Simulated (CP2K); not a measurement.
The system is CuO.

```xyz
4
Lattice="2.8795 0.0000 0.0000 0.0391 2.8793 0.0000 0.0175 0.0172 5.1763" Properties=species:S:1:pos:R:3 pbc="T T T"
Cu    0.0195    1.4396    0.0000
Cu    1.4485    0.0086    2.5882
O     2.8881    0.0177    3.8817
O     0.0479    2.8788    1.2947
```

The cell comes from a database or a generator and needn't be the stable form of this composition.

Base run:

- Program: CP2K 2026.2
- Functional: PW91
- Potentials or basis: POTENTIAL_UZH Cu GTH-PBE-q11, O GTH-PBE-q6; TZVP-MOLOPT-PBE-GTH basis
- Density cutoff: 11565 eV
- k mesh: 9 × 9 × 5
- Occupations: fermi-dirac, width 0.05 eV
- Spin: no spin polarisation

Its results: band gap on the k mesh none (metal or under the smearing width); pressure 8.2 GPa; largest force 0.044 eV/Å.

Q: The run is repeated on the same cell with these changes: functional from PW91 to PBEsol. What comes out?

A: Band gap on the k mesh none (metal or under the smearing width); pressure 1.7 GPa; largest force 0.026 eV/Å.

PBEsol binds more tightly than PW91, so the same cell stands under less pressure.

Caveats: the potentials were made for another functional, which shifts forces and pressure; the basis of atomic orbitals isn't converged, which shifts pressures, moduli and gaps; the run has no spin polarisation; semilocal functionals often make such compounds metallic where correlation or magnetic order opens a gap, which also shifts bond lengths.

Of two timed runs behind this (inputs of 4 atoms), the shorter needed 5.1 min of wall time and the longer 6 min, on 2 MPI ranks of Intel Xeon Platinum 8488C (Sapphire Rapids). Launch command: `OMP_NUM_THREADS=1 mpirun -n 2 cp2k.psmp -i cuo_charges.inp -o cuo_charges.out`. The hosts were shared, so the times are rough.
